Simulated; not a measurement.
# TaN: the cost of one run

Method: DFT r2SCAN, scalar-relativistic, plane waves, PAW.

2 further runs of the same task are left out: 2 set aside as unsound or not needed.

### 1 The starting structure

It takes space group P-6m2 (No. 187, hexagonal). The conventional cell has a = 2.938 Å, b = 2.938 Å, c = 2.883 Å, α = 90.00°, β = 90.00°, γ = 120.00°. Ta (site symmetry -6m2) has 6 N at 2.23 Å as nearest neighbours. N (site symmetry -6m2) has 6 Ta at 2.23 Å as nearest neighbours.

Structure file:

```
Ta N
1.0
     2.93800    0.00000    0.00000
    -1.46900    2.54438    0.00000
     0.00000    0.00000    2.88300
Ta N
1 1
Cartesian
  0.0000 1.6963 1.4415
  0.0000 0.0000 0.0000
```

Source of the structure: the Crystallography Open Database.

(A quick probe on a coarse mesh, which set the mesh and smearing, is not shown.)

### 3 Relaxing cell and atoms

input.yaml reads:

```yaml
crystal:
  lattice:
    - [2.9379988584, 0.0, 0.0]
    - [-1.4689994292, 2.5443816477, 0.0]
    - [0.0, 0.0, 2.883]
  atoms:
    - { symbol: Ta, position: [0.3333333333, 0.6666666667, 0.5] }
    - { symbol: "N", position: [0.0, 0.0, 0.0] }
basis:
  ecutwfc: 500
kpoints:
  mp_grid: { grid: [18, 18, 14] }
hamiltonian:
  xc: r2scan
scf:
  occupations: { method: gaussian, width: 0.1 }
output:
  forces: true
  stress: true
  eigenvalues: true
relax:
  adjacent_minimum: "off"
  f_tol: 0.005
  max_steps: 80
  cell: { stress_tol: 0.05 }
```

The run is started by

```bash
$ dft run input.yaml --threads 1 --pin off --max-ram 2560MiB --backend cpu --events-out ev --progress --plain --runs-dir out
```

Q: Estimate wall time and peak memory on 1 thread of Intel Xeon Platinum 8488C (Sapphire Rapids), shared host.

About 81 s, with a peak of 0.53 GiB.
